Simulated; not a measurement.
**Will it converge? MgO**

System: MgO, a measured crystal structure (space group Fm-3m); the cell holds 2 atoms. The computed pressure is over 10 GPa in size, so the cell is far from the computed equilibrium volume. Source: COD entry 9000497; it may be a high-temperature, high-pressure or metastable form.

```xyz
2
Lattice="0.0000 2.1285 2.1285 2.1285 0.0000 2.1285 2.1285 2.1285 0.0000" Properties=species:S:1:pos:R:3 pbc="T T T"
Mg    0.0000    0.0000    0.0000
O     2.1285    2.1285    2.1285
```

Atoms are numbered from 1 in the order listed.

Method: development build ahead of 0.2.0, DFT, LDA, PAW, plane waves, scalar-relativistic.

```
Plane-wave cutoff : 420 eV
k-point mesh      : 9×9×9 (Γ-centred)
Occupations       : Fermi–Dirac smearing, 0.05 eV
Spin              : off
```

The starting density is a sum of atomic densities corrected by a trained network, so it is already close to self-consistency.

Gaps of semilocal functionals run low against measured ones.

Default run: converged in 6 iterations, with a gap of 4.35 eV on the k-mesh. The search for lower states is off, and runs that name a mixer don't switch to direct minimisation.

(1) Change to Broyden, β 0.3, preconditioner Kerker (limit 60 iterations). Does it converge, and to what?

(2) What happens with 1 band beyond the filled ones (limit 60 iterations)?

(3) What happens with density-residual threshold 1e-11 eV?

(4) Change to fixed occupations (limit 60 iterations). Does it converge, and to what?

(5) Outcome with linear mixing, β 0.2, Kerker (limit 60 iterations)?

(6) Rank these settings by the iterations they needed, fewest first.
A. Broyden, β 0.3, preconditioner Kerker
B. Anderson, β 0.5, backtracking line search
C. linear mixing, β 0.2, Kerker

Answers

(1) Converged in 10 iterations: the same free energy.

(2) Converged in 6 iterations: the same free energy.

(3) Converged in 7 iterations: the same free energy.

(4) Converged in 6 iterations: free energy unchanged, zero-width estimate unchanged.

(5) Converged in 37 iterations: the same free energy.

(6) B (6), A (10), C (37).

Time and hardware: 7 timed runs behind this (inputs of 2 atoms) took 0.44 to 0.93 s of wall time each (median 0.48 s), on 2 threads of Arm Neoverse V1. Launch command: `dft run input.yaml --threads 2 --pin off --max-ram 5120MiB --backend cpu --events-out ev --progress --plain --runs-dir out`. The hosts were shared with other jobs.
